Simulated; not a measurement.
The cell is COD entry 1538178, as deposited and not checked against the literature; nothing was relaxed.

An input for LuTe: DFT, PBE, all-electron LAPW, scalar-relativistic.

```yaml
crystal:
  lattice:
    - [0.0, 2.9805, 2.9805]
    - [2.9805, 0.0, 2.9805]
    - [2.9805, 2.9805, 0.0]
  atoms:
    - { symbol: Lu, position: [0.0, 0.0, 0.0] }
    - { symbol: Te, position: [0.5, 0.5, 0.5] }
kpoints:
  mp_grid: { grid: [10, 10, 10] }
  band_path:
    path:
      - [0.0, 0.0, 0.0]
      - [0.5, 0.0, 0.5]
      - [0.625, 0.25, 0.625]
      - [0.375, 0.375, 0.75]
      - [0.0, 0.0, 0.0]
      - [0.5, 0.5, 0.5]
      - [0.5, 0.25, 0.75]
      - [0.5, 0.0, 0.5]
    npoints: 8
scf:
  occupations: { method: fermi_dirac, width: 0.03 }
hamiltonian:
  xc: pbe
  pseudopotentials: { kind: all_electron, lapw: { basis_error: 0.00025 } }
output:
  forces: true
  stress: true
  eigenvalues: true
  populations: true
  dos: { projected: true, de: 0.2, e_range: [-14, 8] }
```

Set-up and iterations as logged by the program (the results part is left out, to be predicted):

```
Lu: projections on atomic orbitals take those of the free atom 1s2 2s2 2p6 3s2 3p6 3d10 4s2 4p6 4d10 4f14 5s2 5p6 5d1 6s2, of charge +0.00 (hamiltonian.pseudopotentials.projection_atoms)
Te: projections on atomic orbitals take those of the free atom 1s2 2s2 2p6 3s2 3p6 3d10 4s2 4p6 4d10 5s2 5p4, of charge +0.00 (hamiltonian.pseudopotentials.projection_atoms)
LAPW: plane waves up to 8.380 Å⁻¹, error target 2.5e-4 eV per atom; small_component_spin mean_spin; Te in spheres of 1.444 Å, 24 of its electrons in bands, Dirac shells []; Lu in spheres of 1.536 Å, 41 of its electrons in bands, Dirac shells []
Engine: dft
Pseudopotentials: kind: all_electron
Pseudopotential: Lu, LAPW, valence charge 41, Koelling and Harmon's equation, gaussian nucleus
Pseudopotential: Te, LAPW, valence charge 24, Koelling and Harmon's equation, gaussian nucleus
Functional definition: PBE
  parameter kappa = 0.804
  parameter beta = 0.06672455060314922
  exchange = pbe_x(kappa = kappa, mu = beta*pi^2/3)
  correlation = pbe_c(beta = beta)
Crystal: 2 atoms, lattice volume = 52.954 Å³
Basis set: ecut = 267.5290152095096 eV, 531 PW (Γ), exchange–correlation at level 2
Bands: 39, of which v1, the nominal top of the filled ones, is band 33 counted from 1 (32 counted from 0)
Symmetry: 48 space group operations
Space group: Fm-3m (ITA 225), of the structure as read, at distance tolerance 3.8e-5 Å
k-points: 47 of 1000
Non-local potential: Lu, projectors of the file, none
Non-local potential: Te, projectors of the file, none
Initial density: superposition of atomic densities (chi_scale 0.1, normalization cell, long waves kept (reshape's long-wave potential 0.00 eV rms))
Initial wavefunctions: plane waves of lowest kinetic energy (no species holds an atomic orbital)
Functional: x = pbe(κ = 0.804, μ = 0.2195149727645171), c = pbe(β = 0.06672455060314922)
iter 1 solved again at ethr=3.10e-4 eV; its pass at ethr=1.00e-1 eV (dr2=2.02e-1 eV) is discarded
SCF iter   1: F=—  HF=-581129.551115 eV  |F-HF|=—  |Δ(HF+E_count)|=         —  Δρ=1.38e-2  dr2=2.02e-1  ethr=3.10e-4  ⟨swp⟩=2.9  Hψ=11336  notcnv=0
SCF iter   2: F=—  HF=-581129.599721 eV  |F-HF|=—  |Δ(HF+E_count)|=   4.86e-2  Δρ=5.07e-3  dr2=2.68e-2  ethr=3.10e-4  ⟨swp⟩=2.1  Hψ=5784  notcnv=0
SCF iter   3: F=—  HF=-581129.491835 eV  |F-HF|=—  |Δ(HF+E_count)|=   1.08e-1  Δρ=4.42e-3  dr2=2.02e-2  ethr=4.12e-5  ⟨swp⟩=2.5  Hψ=5754  notcnv=0
iter 4 solved again at ethr=1.61e-6 eV; its pass at ethr=3.11e-5 eV (dr2=1.04e-3 eV) is discarded
SCF iter   4: F=—  HF=-581129.487563 eV  |F-HF|=—  |Δ(HF+E_count)|=   4.27e-3  Δρ=1.31e-3  dr2=1.04e-3  ethr=1.61e-6  ⟨swp⟩=2.0  Hψ=9291  notcnv=0
SCF iter   5: F=—  HF=-581129.487115 eV  |F-HF|=—  |Δ(HF+E_count)|=         —  Δρ=5.80e-4  dr2=2.05e-4  ethr=1.61e-6  ⟨swp⟩=2.1  Hψ=5496  notcnv=0
the basis was enlarged: its passes take 281.3 KiB over the memory plan, 1 of 1 planned eigensolver slots
SCF iter   6: F=—  HF=-581129.487273 eV  |F-HF|=—  |Δ(HF+E_count)|=   1.58e-4  Δρ=1.40e-4  dr2=1.19e-5  ethr=3.15e-7  ⟨swp⟩=3.0  Hψ=5670  notcnv=0
SCF iter   7: F=—  HF=-581129.487274 eV  |F-HF|=—  |Δ(HF+E_count)|=   1.15e-6  Δρ=2.38e-5  dr2=3.42e-7  ethr=1.84e-8  ⟨swp⟩=3.0  Hψ=5702  notcnv=0
SCF iter   8: F=-581129.487274 eV  HF=-581129.487274 eV  |F-HF|=1.40e-9  |Δ(HF+E_count)|=   6.28e-7  Δρ=3.86e-6  dr2=1.05e-8  ethr=5.26e-10  ⟨swp⟩=3.0  Hψ=5713  notcnv=0
```

What pressure will this run report?

3.04 GPa (positive in compression).

Is there a band gap?

none: with an odd electron count and no spin polarisation the bands can't all be full, a metal in this set-up (spin order or a larger cell could open a gap).

Run time: the run behind this (2 atoms in its input) took 40 s (wall time) on one thread (processor not recorded). The program was a development build.
